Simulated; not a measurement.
**AlP: from supercell energies to defect levels (C interstitial)**

Theory: DFT PBE, scalar-relativistic, plane waves, PAW. Settings: 420 eV cutoff, 3×3×3 k-mesh, Gaussian smearing of 0.01 eV, collinear spin in charge +1 alone.

Host crystal, relaxed:

```
Al P
1.0
     0.00000    2.75367    2.75367
     2.75367    0.00000    2.75367
     2.75367    2.75367    0.00000
Al P
1 1
Cartesian
  0.0000 0.0000 0.0000
  4.1305 4.1305 4.1305
```

The C interstitial was set at (0.250, 0.250, 0.250) of the host cell, in a supercell of 8 sites (167 Å³), relaxed at fixed cell in each charge q. The host's Kohn–Sham gap is 1.63 eV and its static dielectric constant 10.4 (mean). For each charge: the supercell's free energy over the neutral one with q electrons exchanged at the valence band top, F(q) − F(0) + qE_v; the image-charge term; and the term that aligns the potential far from the defect with the host's.

| q | F(q) − F(0) + qE_v (eV) | image charge (eV) | alignment (eV) |
| --- | --- | --- | --- |
| +2 | -2.016 | 1.429 | -0.126 |
| +1 | -1.250 | 0.357 | 0.139 |
| 0 | 0.000 | 0.000 | 0.000 |

Problem. Add the terms and find the levels between neighbouring charges, ε(q/q′) = [A(q′) − A(q)]/(q − q′), with and without the two corrections.

Solution. A(q): -0.713 eV for +2, -0.754 eV for +1, 0.000 eV for 0.
```json
{"level": "(+2/+1)", "corrected (eV over E_v)": "-0.04", "uncorrected (eV)": "0.77"}
{"level": "(+1/0)", "corrected (eV over E_v)": "0.75", "uncorrected (eV)": "1.25"}
```

As a check, a point charge in a simple cubic cell of this volume has q²αe²/(2εL) = 0.357 q² eV (e² = 14.40 eV Å, α = 2.837, L = 5.51 Å); the shape of the real cell can change it somewhat. The term grows as q², so it pushes donor levels down and acceptor levels up. The program doubts the alignment for q = +2, +1, so levels beside it are uncertain by about that term.

Problem. Which of these charges is lowest with the Fermi level at the valence band top, at mid-gap and at the conduction band bottom?

Solution. The line A(q) + qE_F that lies lowest gives the charge: +1 at E_F = 0.00 eV, 0 at E_F = 0.82 eV, 0 at E_F = 1.63 eV. (+2/+1) falls outside this Kohn–Sham gap, so the change of charge isn't reached within it; the real gap is usually wider and may hold a localised level, while a level that comes from a carrier in the host's bands only marks the band edge and moves with it. In charge +1, 0 the cell has partly filled levels, from a carrier spread over the host's bands, a defect level that the small cell broadens into a band, or a degenerate defect level that the symmetric start can't split, so the levels beside it are doubtful. Charges beyond those computed could lie lower near the band edges.

Problem. The neutral defect forms at 5.90 eV with atoms taken from and returned to the elements. What are the formation energies at those three Fermi levels, and what share of sites would hold the defect at 1200 K with E_F at mid-gap, if the host still stood at that temperature?

Solution. E_f = E_f(0) + A(q) + qE_F = 5.15, 5.90, 5.90 eV. In the dilute limit the share is exp(−E_f/k_BT) = exp(−5.900/0.1034) = 1.7×10⁻²⁵, leaving out degeneracy and vibrational entropy. This is the C-rich limit; a poorer supply of C, or a competing compound of it, raises E_f. The small cell and the narrow Kohn–Sham gap leave errors of tenths of an eV or more, which change the share by orders of magnitude.

Run times: 7 of the runs behind this needed 0.57 to 6 s of wall time each (median 2.5 s), on 1 to 4 threads of Arm Neoverse V2 (where recorded). Among them: PBE single point (8 atoms), 0.57 s on 4 threads; PBE relaxation (3 runs, 9 atoms), 2.1 to 6 s each on 4 threads. Launch command of the longest: `dft run input.yaml --threads 4 --pin off --max-ram 8192MiB --backend cpu --events-out ev --progress --plain --runs-dir out`. The times give a sense of scale, and aren't a controlled comparison. Some machines were shared with other jobs. The program was a development build.
